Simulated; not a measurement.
## TaRu at 25 GPa (stress–strain coefficients): relaxed-ion elastic tensor

Computed with DFT PBEsol, scalar-relativistic, plane waves, PAW. Cutoff 420 eV, 14×14×14 k-points (Γ-centred), Fermi-Dirac smearing of 0.15 eV. No spin polarisation.

The cell, relaxed at 25 GPa:
```
CELL_PARAMETERS angstrom
3.06085 0.00000 0.00000
0.00000 3.06085 0.00000
0.00000 0.00000 3.06085
ATOMIC_POSITIONS crystal
Ta 0.50000 0.50000 0.50000
Ru 0.00000 0.00000 0.00000
```

In a metal, frequencies and elastic constants depend on the k mesh and the smearing, soft modes and shear constants most. Spin–orbit coupling is left out, which can shift energies with elements as heavy as these. Other phases may be more stable at this pressure.

Q: Give the relaxed-ion elastic constants (GPa, Voigt order xx yy zz yz xz xy, on the axes of the cell above).

A:
```
291.2 411.6 411.6   0.0   0.0   0.0
411.6 291.2 411.6   0.0   0.0   0.0
411.6 411.6 291.2   0.0   0.0   0.0
  0.0   0.0   0.0 122.3   0.0   0.0
  0.0   0.0   0.0   0.0 122.3   0.0
  0.0   0.0   0.0   0.0   0.0 122.3
```

Q: Is the crystal stable against homogeneous strain?

A: No: the tensor has an eigenvalue of -120.3 GPa, so some strain lowers the energy.

Cost: 1 run of about 1.7 core-minutes, on Arm Neoverse V1 (shared hosts).